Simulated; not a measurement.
## Choice of functional: TaRu

```
Ta Ru
1.0
     3.18700    0.00000    0.00000
     0.00000    3.18700    0.00000
     0.00000    0.00000    3.18700
Ta Ru
1 1
Direct
  0.50000 0.50000 0.50000
  0.00000 0.00000 0.00000
```

Atom numbers follow the list: Ta1, Ru2.

The conventional cell has a = 3.187 Å, b = 3.187 Å, c = 3.187 Å, α = 90.00°, β = 90.00°, γ = 90.00°. Ta (atom 1) has 8 Ru at 2.76 Å as nearest neighbours. Ru (atom 2) has 8 Ta at 2.76 Å as nearest neighbours.

The geometry is COD entry 1537690, unchecked; take it as a test cell.

Spin polarisation is left out, and whether a magnetic state lies lower isn't shown here.

No spin–orbit coupling, which matters for the heavy atoms here.

One fixed cell is solved with several functionals by PAW (frozen-core files), scalar-relativistically. A positive pressure means that the functional wants a larger cell.

The PAW files were made with PBE; their cores are remade for each functional.

Settings: a Γ-centred 13×13×13 k mesh, Fermi–Dirac smearing of 0.03 eV, cutoff 420 eV, no spin polarisation.

Cutoffs: PBE 420 eV, LDA 420 eV, PBEsol 420 eV, r²SCAN 500 eV.

Q: One of the runs gave P (GPa) = -7.80, lowest level at Γ above −25 eV, from the valence-band top or, without a gap, the Fermi level (eV) = -9.32. Which setting was it?
A. PBEsol
B. LDA
C. r²SCAN
D. PBE

A: C. The full set:
```
setting  P (GPa)  lowest level at Γ above −25 eV, from the valence-band top or, without a gap, the Fermi level (eV)
    PBE    -3.21                                                                                              -8.80
    LDA   -16.34                                                                                              -8.77
 PBEsol   -11.18                                                                                              -8.82
 r²SCAN    -7.80                                                                                              -9.32
```

Time and hardware: 4 timed runs behind this (inputs of 2 atoms) took 3.2 to 19 s of wall time each, on one thread (processor not recorded). The program was a development build.
